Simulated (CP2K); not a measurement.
# CoO (Fm-3m) in CP2K: single point with PBEsol

Aim: the single point of CoO with PBEsol.

Everything below comes from runs of CP2K 2026.2. Logs are shortened: lines on timing, memory, paths and dates and some standing lists are left out, and cuts for length are marked.

## Step 1: Starting point

The structure is cubic, space group Fm-3m (No. 225). Conventional cell: a = 4.263 Å, b = 4.263 Å, c = 4.263 Å, α = 90.00°, β = 90.00°, γ = 90.00°. Around Co (site symmetry m-3m) lie 6 O at 2.13 Å. O (site symmetry m-3m) is surrounded by 6 Co at 2.13 Å.

## Step 2: Single point, PBEsol, collinear spin, ferromagnetic start

File coo_scf.inp:

```
&GLOBAL
  PROJECT coo_scf
  RUN_TYPE ENERGY_FORCE
  PRINT_LEVEL LOW
&END GLOBAL
&FORCE_EVAL
  METHOD QS
  STRESS_TENSOR ANALYTICAL
  &DFT
    BASIS_SET_FILE_NAME BASIS_MOLOPT_UZH
    POTENTIAL_FILE_NAME POTENTIAL_UZH
    UKS T
    MULTIPLICITY 6
    &MGRID
      CUTOFF 850
      REL_CUTOFF 60
      NGRIDS 5
    &END MGRID
    &QS
      METHOD GPW
      EPS_DEFAULT 1.0E-10
    &END QS
    &KPOINTS
      SCHEME MONKHORST-PACK 11 11 11
      GAMMA_CENTERED T
      SYMMETRY T
      SYMMETRY_BACKEND SPGLIB
    &END KPOINTS
    &SCF
      SCF_GUESS ATOMIC
      EPS_SCF 1.0E-6
      MAX_SCF 150
      ADDED_MOS 13 18
      CHOLESKY OFF
      EPS_EIGVAL 1.0E-7
      &DIAGONALIZATION ON
        ALGORITHM STANDARD
      &END DIAGONALIZATION
      &MIXING ON
        METHOD PULAY_MIXING
        ALPHA 0.4
        BETA 1.5
        NBUFFER 6
      &END MIXING
      &SMEAR ON
        METHOD FERMI_DIRAC
        ELECTRONIC_TEMPERATURE [K] 580.226
      &END SMEAR
    &END SCF
    &XC
      &XC_FUNCTIONAL
        &PBE
          PARAMETRIZATION PBESOL
        &END PBE
      &END XC_FUNCTIONAL
    &END XC
    &PRINT
      &KPOINTS ON
      &END KPOINTS
      &MULLIKEN ON
      &END MULLIKEN
      &MO ON
        ENERGIES T
        OCCUPATION_NUMBERS T
        &EACH
          QS_SCF 0
        &END EACH
        ADD_LAST NUMERIC
      &END MO
      &E_DENSITY_CUBE ON
        STRIDE 2
      &END E_DENSITY_CUBE
      &V_HARTREE_CUBE ON
        STRIDE 2
      &END V_HARTREE_CUBE
      &ELF_CUBE ON
        STRIDE 2
      &END ELF_CUBE
    &END PRINT
  &END DFT
  &SUBSYS
    &CELL
      A 3.0143962082 0.0000000000 0.0000000000
      B 1.5071981041 2.6105436934 0.0000000000
      C 1.5071981041 0.8701812311 2.4612441976
      PERIODIC XYZ
    &END CELL
    &COORD
      SCALED
      Co  0.0000000000 0.0000000000 0.0000000000
      O   0.5000000000 0.5000000000 0.5000000000
    &END COORD
    &KIND Co
      BASIS_SET TZVP-MOLOPT-PBE-GTH-q17
      POTENTIAL GTH-PBE-q17
      MAGNETIZATION 3.5
    &END KIND
    &KIND O
      BASIS_SET TZVP-MOLOPT-PBE-GTH-q6
      POTENTIAL GTH-PBE-q6
    &END KIND
    &PRINT
      &ATOMIC_COORDINATES ON
      &END ATOMIC_COORDINATES
      &CELL ON
      &END CELL
      &SYMMETRY ON
      &END SYMMETRY
    &END PRINT
  &END SUBSYS
  &PRINT
    &FORCES ON
    &END FORCES
    &STRESS_TENSOR ON
    &END STRESS_TENSOR
  &END PRINT
&END FORCE_EVAL
```

Potentials or basis: POTENTIAL_UZH Co GTH-PBE-q17, O GTH-PBE-q6; TZVP-MOLOPT-PBE-GTH basis.

On the command line:

```console
OMP_NUM_THREADS=1 cp2k.psmp -i coo_scf.inp -o coo_scf.out
```

coo_scf.out:

```text

 CP2K| version string:                                       CP2K version 2026.2
 CP2K| Input file name                                               coo_scf.inp

 GLOBAL| Force Environment number                                              1
 GLOBAL| Basis set file name                                    BASIS_MOLOPT_UZH
 GLOBAL| Potential file name                                       POTENTIAL_UZH
 GLOBAL| MM Potential file name                                     MM_POTENTIAL
 GLOBAL| Coordinate file name                                      __STD_INPUT__
 GLOBAL| Method name                                                        CP2K
 GLOBAL| Project name                                                    coo_scf
 GLOBAL| Run type                                                   ENERGY_FORCE
 GLOBAL| FFT library                                                       FFTW3
[... 6 lines left out ...]
 GLOBAL| Total number of message passing processes                             1
 GLOBAL| Number of threads for this process                                    1
 GLOBAL| CPU model name                                 Intel(R) Xeon(R) 6975P-C

 CELL| Volume [angstrom^3]:                                            19.368055
 CELL| Vector a [angstrom]:       3.014     0.000     0.000   |a| =     3.014396
 CELL| Vector b [angstrom]:       1.507     2.611     0.000   |b| =     3.014396
 CELL| Vector c [angstrom]:       1.507     0.870     2.461   |c| =     3.014396
 CELL| Angle (b,c), alpha [degree]:                                    60.000000
 CELL| Angle (a,c), beta  [degree]:                                    60.000000
 CELL| Angle (a,b), gamma [degree]:                                    60.000000
 CELL| Numerically orthorhombic:                                              NO
 CELL| Periodicity                                                           XYZ

 CELL_REF| Volume [angstrom^3]:                                        19.368055
 CELL_REF| Vector a [angstrom     3.014     0.000     0.000   |a| =     3.014396
 CELL_REF| Vector b [angstrom     1.507     2.611     0.000   |b| =     3.014396
 CELL_REF| Vector c [angstrom     1.507     0.870     2.461   |c| =     3.014396
 CELL_REF| Angle (b,c), alpha [degree]:                                60.000000
 CELL_REF| Angle (a,c), beta  [degree]:                                60.000000
 CELL_REF| Angle (a,b), gamma [degree]:                                60.000000
 CELL_REF| Numerically orthorhombic:                                          NO
 CELL_REF| Periodicity                                                       XYZ
[... 9 lines left out ...]
 TOTAL NUMBERS AND MAXIMUM NUMBERS

  Total number of            - Atomic kinds:                                   2
                             - Atoms:                                          2
                             - Shell sets:                                     2
                             - Shells:                                        18
                             - Primitive Cartesian functions:                 11
                             - Cartesian basis functions:                     59
                             - Spherical basis functions:                     52

  Maximum angular momentum of- Orbital basis functions:                        3
                             - Local part of the GTH pseudopotential:          2
                             - Non-local part of the GTH pseudopotential:      3

 MODULE QUICKSTEP: ATOMIC COORDINATES IN ANGSTROM

   Atom Kind Element         X             Y             Z       Z(eff)     Mass
      1    1 Co   27      0.000000      0.000000      0.000000  17.0000  58.9332
      2    2 O     8      3.014396      1.740362      1.230622   6.0000  15.9994

 Crystal Symmetry Information
       International Symbol:                                               Fm-3m
       Point Group Symbol:                                                  m-3m
       Schoenflies Symbol:                                                  Oh^5
       Number of Symmetry Operations:                                         48

 SCF PARAMETERS         Density guess:                                    ATOMIC
                        --------------------------------------------------------
                        max_scf:                                             150
                        max_scf_history:                                       0
                        max_diis:                                              4
[... 5 lines left out ...]
                        --------------------------------------------------------
                        level_shift [a.u.]:                             0.000000
                        added MOs                                        13   18
                        --------------------------------------------------------
                        Mixing method:                              PULAY_MIXING
                                                charge density mixing in g-space
                        --------------------------------------------------------
[... 24 lines left out ...]
 BRILLOUIN|     5           0.01803       -0.45455       -0.45455       -0.09091
 BRILLOUIN|     6           0.00451       -0.45455       -0.45455        0.00000
[... 32 lines left out ...]
 BRILLOUIN|    39           0.01803       -0.36364       -0.27273       -0.27273
 BRILLOUIN|    40           0.03606       -0.36364       -0.27273       -0.18182
 [... further k-points ...]
 *******************************************************************************

 Extrapolation method: initial_guess

 Spin 1

 Number of electrons:                                                         14
 Number of occupied orbitals:                                                 14
 Number of molecular orbitals:                                                27

 Spin 2

 Number of electrons:                                                          9
 Number of occupied orbitals:                                                  9
 Number of molecular orbitals:                                                27

 Number of orbital functions:                                                 52
 Number of independent orbital functions:                                     52

 SCF WAVEFUNCTION OPTIMIZATION

  Step     Update method      Time    Convergence         Total energy    Change
  ------------------------------------------------------------------------------
     1 NoMix/Diag. 0.40E+00    8.5     0.75677027      -161.3350697001 -1.61E+02
     2 Pulay/Diag. 0.40E+00   12.1     0.12164814      -162.7079129325 -1.37E+00
     3 Pulay/Diag. 0.40E+00    9.1     0.04317547      -160.9442841357  1.76E+00
     4 Pulay/Diag. 0.40E+00    7.8     0.01789216      -161.0984585887 -1.54E-01
     5 Pulay/Diag. 0.40E+00    7.8     0.00966969      -160.9517871260  1.47E-01
     6 Pulay/Diag. 0.40E+00    8.4     0.00569282      -161.1323989469 -1.81E-01
     7 Pulay/Diag. 0.40E+00    7.8     0.00122915      -161.1263195385  6.08E-03
     8 Pulay/Diag. 0.40E+00    7.9     0.00074648      -161.1433217331 -1.70E-02
     9 Pulay/Diag. 0.40E+00    7.9     0.00014577      -161.1409962728  2.33E-03
    10 Pulay/Diag. 0.40E+00    8.1     0.00006093      -161.1434209611 -2.42E-03
    11 Pulay/Diag. 0.40E+00    7.9     0.00005168      -161.1427682278  6.53E-04
    12 Pulay/Diag. 0.40E+00   11.2     0.00000490      -161.1426884805  7.97E-05
    13 Pulay/Diag. 0.40E+00   12.5     0.00000971      -161.1427738064 -8.53E-05
    14 Pulay/Diag. 0.40E+00    9.9     0.00000310      -161.1428602472 -8.64E-05
    15 Pulay/Diag. 0.40E+00    7.8     0.00000263      -161.1428875226 -2.73E-05
    16 Pulay/Diag. 0.40E+00    8.1     0.00000289      -161.1428934954 -5.97E-06
    17 Pulay/Diag. 0.40E+00    7.3     0.00000122      -161.1428840135  9.48E-06
    18 Pulay/Diag. 0.40E+00    7.7     0.00000020      -161.1428884840 -4.47E-06

  *** SCF run converged in    18 steps ***

  Electronic density on regular grids:        -22.9999999805        0.0000000195
  Core density on regular grids:               22.9999999995       -0.0000000005
  Total charge density on r-space grids:        0.0000000190
  Total charge density g-space grids:           0.0000000190

  Overlap energy of the core charge distribution:               0.00000000000000
  Self energy of the core charge distribution:               -271.87588532617451
  Core Hamiltonian energy:                                     76.59325717997605
  Hartree energy:                                              52.43639807668455
  Exchange-correlation energy:                                -18.29556665260876
  Electronic entropic energy:                                  -0.00109176180932
  Fermi energy:                                                 0.39098169647408

  Total energy:                                              -161.14288848401003
  Total energy (extrapolated to T->0):                       -161.14234260310536

 MO| ALPHA EIGENVALUES AND OCCUPATION NUMBERS FOR K POINT 1
 MO|
 MO|  Index      Eigenvalue [a.u.]        Eigenvalue [eV]             Occupation
 MO|      1              -3.177091             -86.453044               1.000000
 MO|      2              -1.828990             -49.769357               1.000000
 MO|      3              -1.827849             -49.738311               1.000000
 MO|      4              -1.827849             -49.738311               1.000000
 MO|      5              -0.312667              -8.508101               1.000000
 MO|      6               0.083603               2.274960               1.000000
[... 450 lines left out ...]
 MO|     26               1.999515              54.409579               0.000000
 MO|     27               2.039729              55.503853               0.000000
 MO| Sum:                                                               9.101364
 MO| E(Fermi):            0.390982 a.u.         10.639153 eV
 MO| Band gap:            0.077255 a.u.          2.102215 eV

 [... the levels of further k-points ...]

  Integrated spin density:                                          2.9978555877
  Integrated absolute spin density:                                 3.0153584898

 The sum of alpha and beta density is written in Cube    file format to the file:

 coo_scf-ELECTRON_DENSITY-1_0.cube

 The spin density is written in Cube    file format to the file:

 coo_scf-SPIN_DENSITY-1_0.cube

 !-----------------------------------------------------------------------------!
                     Mulliken Population Analysis

 #  Atom  Element  Kind  Atomic population (alpha,beta) Net charge  Spin moment
       1     Co       1         9.393515     6.672744     0.933741     2.720772
       2     O        2         3.605412     3.328328    -0.933741     0.277084
 # Total charge and spin       12.998928    10.001072    -0.000000     2.997856

 !-----------------------------------------------------------------------------!

               ----- ELF is computed on the real space grid -----

 ELF is written in Cube    file format to the file:

 coo_scf-ELF_S1-1_0.cube

 ELF is written in Cube    file format to the file:

 coo_scf-ELF_S2-1_0.cube

 ENERGY| Total FORCE_EVAL ( QS ) energy [hartree]           -161.142886516409419

 FORCES| Atomic forces [hartree/bohr]
 FORCES|   Atom     x               y               z               |f|
 FORCES|      1 -2.08851455E-14 -1.23850475E-14 -4.13540743E-14   4.79555853E-14
 FORCES|      2 -2.08772576E-14  1.19567065E-14 -3.39026269E-15   2.42964318E-14
 FORCES| Sum    -4.17624031E-14 -4.28340999E-16 -4.47443370E-14
 FORCES| Total atomic force                                       6.12073319E-14

 STRESS| Analytical stress tensor [bar]
 STRESS|                        x                   y                   z
 STRESS|      x       -9.07403429490E+04  -5.19084211905E+00  -3.67060109845E+00
 STRESS|      y       -5.19084211905E+00  -9.07343409394E+04  -2.12300558768E+00
 STRESS|      z       -3.67060109845E+00  -2.12300558768E+00  -9.07328462627E+04
 STRESS| 1/3 Trace                                            -9.07358433837E+04
 STRESS| Determinant                                          -7.47027582834E+14

 STRESS| Eigenvectors and eigenvalues of the analytical stress tensor [bar]
 STRESS|                        1                   2                   3
 STRESS| Eigenvalues  -9.07448373349E+04  -9.07313506880E+04  -9.07313421281E+04
 STRESS|      x           0.816561037437     -0.550681795339     -0.173140499083
 STRESS|      y           0.471250755902      0.462690027775      0.750893243583
 STRESS|      z           0.333392857155      0.694742757055     -0.637323861407
```

Run time: 3.1 min. Hardware: 1 thread of Intel Xeon 6975P-C (Granite Rapids), shared host; peak memory 0.47 GiB.

What came out:

```yaml
Free_energy: -4384.9209 eV
Pressure: -9.1 GPa
Net_moment: 3.00 μB per cell
Absolute_moment: 3.02 μB per cell
Site_moments: Co +2.72; O +0.28 μB
Mulliken_charges: Co +0.93; O -0.93 e
```

Caveat: Mulliken charges move with the basis; the potentials were made for another functional, which shifts forces and pressure; the basis of atomic orbitals isn't converged, which shifts pressures, moduli and gaps; a cell with one magnetic atom can't hold antiferromagnetic order, which such compounds often take.

## Step 3: The reference run

An earlier run on the cell as given: functional PBEsol; potentials or basis POTENTIAL_UZH Co GTH-PBE-q17, O GTH-PBE-q6; TZVP-MOLOPT-PBE-GTH basis; density cutoff 11565 eV; k mesh 11 × 11 × 11; occupations fermi-dirac, width 0.05 eV; collinear spin, ferromagnetic start; starting moments [2.0, 0.0] μB.

* Pressure: -9.1 GPa
* Net moment: 3.00 μB per cell
* Absolute moment: 3.02 μB per cell
* Site moments: Co +2.72; O +0.28 μB
* Mulliken charges: Co +0.93; O -0.93 e
* Hirshfeld charges: Co +0.21; O -0.21 e
